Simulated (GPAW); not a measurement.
# CsAu (Pm-3m) in GPAW: a series of runs, part 2 of 2

GPAW 26.7.0. The steps go on from the part before.

**3. Equation of state, r2SCAN**

Input file run.py:

```python
from ase import Atoms
from ase.eos import EquationOfState
from ase.io import Trajectory
from ase.units import GPa
from gpaw import GPAW, PW

atoms = Atoms(['Au', 'Cs'],
              cell=[[4.258, 0.0, 0.0],
                    [0.0, 4.258, 0.0],
                    [0.0, 0.0, 4.258]],
              scaled_positions=[[0.0, 0.0, 0.0],
                                [0.5, 0.5, 0.5]],
              pbc=True)

traj = Trajectory('eos.traj', 'w')
volumes, energies = [], []
for x in [0.94, 0.96, 0.98, 1.0, 1.02, 1.04, 1.06]:
    a = atoms.copy()
    a.set_cell(atoms.cell * x**(1 / 3), scale_atoms=True)
    calc = GPAW(mode=PW(600),
                xc='MGGA_X_R2SCAN+MGGA_C_R2SCAN',
                kpts={'size': (6, 6, 6), 'gamma': True},
                occupations={'name': 'fermi-dirac', 'width': 0.05},
                nbands=20,
                convergence={'density': 1e-05, 'energy': 1e-05},
                maxiter=150,
                txt=f'eos-{x:.2f}.txt')
    a.calc = calc
    energies.append(a.get_potential_energy(force_consistent=True))
    volumes.append(a.get_volume())
    p = -a.get_stress()[:3].mean() / GPa
    calc.write(f'eos-{x:.2f}.gpw')
    traj.write(a)
    print(f'{x:.2f} {volumes[-1]:10.4f} A^3 {energies[-1]:14.6f} eV {p:9.3f} GPa', flush=True)

v0, e0, B = EquationOfState(volumes, energies, eos='birchmurnaghan').fit()
print(f'V0 = {v0:.4f} A^3, E0 = {e0:.6f} eV, B0 = {B / GPa:.2f} GPa')
```

Potentials or basis: GPAW PAW data sets (gpaw-data 1.2.1), pw.

The run is started by

```
$ OMP_NUM_THREADS=1 python run.py
```

The log of the run:

```text
__  _  _
 | _ |_)|_||  |
 |__||  | ||/\| - 26.7.0

Input parameters:
  mode=PW(ecut=600.0),
  convergence={'density': 1e-05, 'energy': 1e-05},
  kpts=MonkhorstPack(size=(6, 6, 6), gamma=True),
  maxiter=150,
  nbands=20,
  occupations=Occupations(name='fermi-dirac', width=0.05),
  xc=XC(name='MGGA_X_R2SCAN+MGGA_C_R2SCAN')

Diagonalizing LCAO Hamiltonian
Converting LCAO to pw mode
    .---------.
   /|         |
  / |         |
 *  |         |
 |  |   Cs    |
 |  .---------.
 | /         /
 |/         /
 Au--------*

Atoms  # Å, Bohr magnetons
|   | symbol |        x |        y |        z |    initial magnetic moments |
|---|--------|----------|----------|----------|-----------------------------|
| 0 |     Au | 0.000000 | 0.000000 | 0.000000 | ( 0.0000,  0.0000,  0.0000) |
| 1 |     Cs | 2.100226 | 2.100226 | 2.100226 | ( 0.0000,  0.0000,  0.0000) |

Unit cell  # Å
| periodic |        x |        y |        z |  lengths |    angles |
|----------|----------|----------|----------|----------|-----------|
|      yes | 4.200452 | 0.000000 | 0.000000 | 4.200452 | 90.000000 |
|      yes | 0.000000 | 4.200452 | 0.000000 | 4.200452 | 90.000000 |
|      yes | 0.000000 | 0.000000 | 4.200452 | 4.200452 | 90.000000 |

Number of symmetries: 48
Symmetry operations  # r_c * U_cc + t_c -> r_c
|    | kind |            matrix            |
|----|------|------------------------------|
|  0 |  E   |  1, 0, 0,  0, 1, 0,  0, 0, 1 |
|  1 |  σ   |  1, 0, 0,  0, 1, 0,  0, 0,-1 |
|  2 |  σ   |  1, 0, 0,  0, 0, 1,  0, 1, 0 |
|  3 |  C4  |  1, 0, 0,  0, 0, 1,  0,-1, 0 |
|  4 |  C4  |  1, 0, 0,  0, 0,-1,  0, 1, 0 |
|  5 |  σ   |  1, 0, 0,  0, 0,-1,  0,-1, 0 |
|  6 |  σ   |  1, 0, 0,  0,-1, 0,  0, 0, 1 |
|  7 |  C2  |  1, 0, 0,  0,-1, 0,  0, 0,-1 |
|  8 |  σ   |  0, 1, 0,  1, 0, 0,  0, 0, 1 |
|  9 |  C2  |  0, 1, 0,  1, 0, 0,  0, 0,-1 |
| 10 |  C3  |  0, 1, 0,  0, 0, 1,  1, 0, 0 |
| 11 |  S6  |  0, 1, 0,  0, 0, 1, -1, 0, 0 |
| 12 |  S6  |  0, 1, 0,  0, 0,-1,  1, 0, 0 |
| 13 |  C3  |  0, 1, 0,  0, 0,-1, -1, 0, 0 |
| 14 |  C4  |  0, 1, 0, -1, 0, 0,  0, 0, 1 |
| 15 |  S4  |  0, 1, 0, -1, 0, 0,  0, 0,-1 |
| 16 |  C3  |  0, 0, 1,  1, 0, 0,  0, 1, 0 |
| 17 |  S6  |  0, 0, 1,  1, 0, 0,  0,-1, 0 |
| 18 |  σ   |  0, 0, 1,  0, 1, 0,  1, 0, 0 |
| 19 |  C4  |  0, 0, 1,  0, 1, 0, -1, 0, 0 |
| 20 |  C2  |  0, 0, 1,  0,-1, 0,  1, 0, 0 |
| 21 |  S4  |  0, 0, 1,  0,-1, 0, -1, 0, 0 |
| 22 |  S6  |  0, 0, 1, -1, 0, 0,  0, 1, 0 |
| 23 |  C3  |  0, 0, 1, -1, 0, 0,  0,-1, 0 |
| 24 |  S6  |  0, 0,-1,  1, 0, 0,  0, 1, 0 |
| 25 |  C3  |  0, 0,-1,  1, 0, 0,  0,-1, 0 |
| 26 |  C4  |  0, 0,-1,  0, 1, 0,  1, 0, 0 |
[... 110 lines left out ...]
    |   5s |  2.000 |     -26.706 |    1.164 |
    |   6s |  1.000 |      -2.085 |    1.164 |
    |   5p |  6.000 |     -13.523 |    1.058 |
    |    p |        |      13.688 |    1.058 |
    |    d |        |       0.000 |    1.058 |

    Using partial waves for Cs as LCAO basis

Reference energy: -728398.347595  # eV

eigensolver:
  PPCG
  Converge bands: occupied
  niter=2

density mixing:
  MSR1-Mixer
  Pratt-step length: 0.05
  Maximum mixing coefficient: 0.75
  Old densities: 10
  SVD Regularization: 0.005
  Good broyden scale: 1.0
  Trust region scale: 1.0
  Backstep threshold: 4.0
  History deletion threshold: 6.0
  Fourier metric: weight=20.0, sigma=0.015

occupation numbers:
  Fermi-Dirac:
    width: 0.0500  # eV

poisson solver:
  ecut: 4800.0  # eV

xc functional:
  name: MGGA_X_R2SCAN+MGGA_C_R2SCAN with 2 nearest neighbor stencil

convergence criteria:
- Maximum integral of absolute [dens]ity change: 1e-05 electrons / valence electron
- Maximum [total energy] change in last 3 cyles: 1e-05 eV / valence electron
- Maximum integral of absolute [eigenst]ate change: 4e-08 eV^2 / valence electron
maximum number of iterations: 150

SCF iterations
|iter     | |      energy | eigst |  dens |
|---------|-|-------------|-------|-------|
|iter:   1| |  -40.693753 | -0.32 |       |
|iter:   2| |  -36.515931 | -1.38 | -1.17 |
|iter:   3| |  -36.404482 | -2.53 | -1.30 |
|iter:   4| |  -36.325046 | -2.73 | -1.40 |
|iter:   5| |  -36.307952 | -3.09 | -1.57 |
|iter:   6| |  -36.291061 | -2.95 | -1.77 |
|iter:   7| |  -36.289770 | -4.23 | -2.08 |
|iter:   8| |  -36.286879 | -3.59 | -2.18 |
|iter:   9| |  -36.286794 | -4.55 | -2.72 |
|iter:  10| |  -36.286836c| -5.18 | -3.11 |
|iter:  11| |  -36.286836c| -6.80 | -4.33 |
|iter:  12| |  -36.286836c| -7.54c| -4.82 |
|iter:  13| |  -36.286836c| -8.06c| -5.44c|

Converged in 13 steps
Energy contributions relative to reference atoms: (reference = -728398.347595)

Energy contributions:
  Kinetic:          -2.812808
  Coulomb:           3.162428
  Zero:             -0.378114
  External:          0.000000
  Xc:              -36.258343
  Entropy:          -0.000000
  Spinorbit:         0.000000
  ----------------------------
  Free energy:     -36.286836
  Extrapolated:    -36.286836

dipole moment: (-14.509869, -14.509869, -14.509869)  # |e|*Ang

Fermi level: 5.208
Eigenvalues  # (at kpt = [0.000, 0.000, 0.000])
| band index |      eig [eV] | occ [0-2] |
|------------|---------------|-----------|
|          0 |       -17.606 |     2.000 |
|        ... |               |           |
|          2 |        -3.805 |     2.000 |
|          3 |        -3.805 |     2.000 |
|          4 |         1.494 |     2.000 |
|          5 |         1.836 |     2.000 |
|          6 |         1.836 |     2.000 |
|          7 |         2.292 |     2.000 |
[... 8 lines left out ...]
|         16 |        13.450 |     0.000 |
|         17 |        13.450 |     0.000 |
|        ... |               |           |
|         19 |        17.546 |     0.000 |

Gap: 1.188 eV
Transition (v -> c):
  (s=0, k=19, n=9, [0.50, 0.50, 0.50]) -> (s=0, k=10, n=10, [0.50, 0.00, 0.00])
Direct/indirect transitions are different
Direct gap: 1.667 eV
Transition at: (s=0, k=19, n=9, [0.50, 0.50, 0.50])

Stress tensor  # eV/Ang^3
|         x |         y |         z |
|-----------|-----------|-----------|
| -0.006180 |  0.000000 |  0.000000 |
|  0.000000 | -0.006180 |  0.000000 |
|  0.000000 |  0.000000 | -0.006180 |

# Writing to eos-0.96.gpw (mode='')
```

eos-0.94.txt:

```text
SCF iterations
|iter     | |      energy | eigst |  dens |
|---------|-|-------------|-------|-------|
|iter:   1| |  -40.690830 | -0.32 |       |
|iter:   2| |  -36.505227 | -1.38 | -1.17 |
|iter:   3| |  -36.394274 | -2.54 | -1.30 |
|iter:   4| |  -36.313894 | -2.74 | -1.40 |
|iter:   5| |  -36.296104 | -3.09 | -1.58 |
[... 53 lines left out ...]
  (s=0, k=19, n=9, [0.50, 0.50, 0.50]) -> (s=0, k=10, n=10, [0.50, 0.00, 0.00])
Direct/indirect transitions are different
Direct gap: 1.603 eV
Transition at: (s=0, k=19, n=9, [0.50, 0.50, 0.50])

Stress tensor  # eV/Ang^3
|         x |         y |         z |
|-----------|-----------|-----------|
| -0.008773 |  0.000000 |  0.000000 |
|  0.000000 | -0.008773 |  0.000000 |
|  0.000000 |  0.000000 | -0.008773 |

# Writing to eos-0.94.gpw (mode='')
```

It took 11 min on 1 thread of Intel Xeon at 2.50GHz (Skylake/Cascade Lake), shared host; peak memory 1.1 GiB.

What came out:

```yaml
Equilibrium_volume: "39.40 Å³/atom (rough: see the caveat)"
Bulk_modulus: 13.8 GPa (rough)
```

Energy against volume, from the lowest point:
```
volume (Å³/atom)  energy (meV/atom)
          36.284              12.63
          37.056               6.84
          37.828               2.94
          38.600               0.75
          39.372               0.00
          40.144               0.57
          40.916               2.31
```

Caveat: with these Cu and Au data sets, volumes or pressures lay over 1.5 % or 2 GPa off other programs in two to four cells of ten; the PAW data sets were made with another functional, which shifts forces and pressure a little. Spin-orbit coupling is left out, which matters for the levels of Au, Cs.

**4. The reference run**

An earlier run on the cell as given: functional PBEsol; potentials or basis PAW data sets generated in the run's folder for this functional; cutoff 600 eV; basis pw; k mesh 6 × 6 × 6; occupations fermi-dirac, width 0.05 eV; no spin polarisation.

- Pressure: -0.7 GPa
- Band gap on the k mesh: 0.83 eV, indirect (least direct gap 1.46 eV)

**5. Overview**

| task | level | potentials or basis | band path | band points | gap on the mesh (eV) | pressure (GPa) |
| --- | --- | --- | --- | --- | --- | --- |
| band structure | r2SCAN | GPAW PAW data sets (gpaw-data 1.2.1), pw | GXMGRX,MR | 100 | 1.25 | 0.3 |
| equation of state | r2SCAN | GPAW PAW data sets (gpaw-data 1.2.1), pw | - | - | - | - |
| single point | PBEsol | PAW data sets generated in the run's folder for this functional, pw | - | - | 0.83 | -0.7 |

Alike in all rows: no spin polarisation; cell as given; k mesh 6 × 6 × 6; cutoff (eV) 600; smearing fermi-dirac 0.05 eV.

Caveats: with these Cu and Au data sets, volumes or pressures lay over 1.5 % or 2 GPa off other programs in two to four cells of ten; the PAW data sets were made with another functional, which shifts forces and pressure a little (some runs); spin-orbit coupling is left out, which moves the levels of the heavy elements (some runs).

Absolute energies hang on the potentials; compare differences alone.
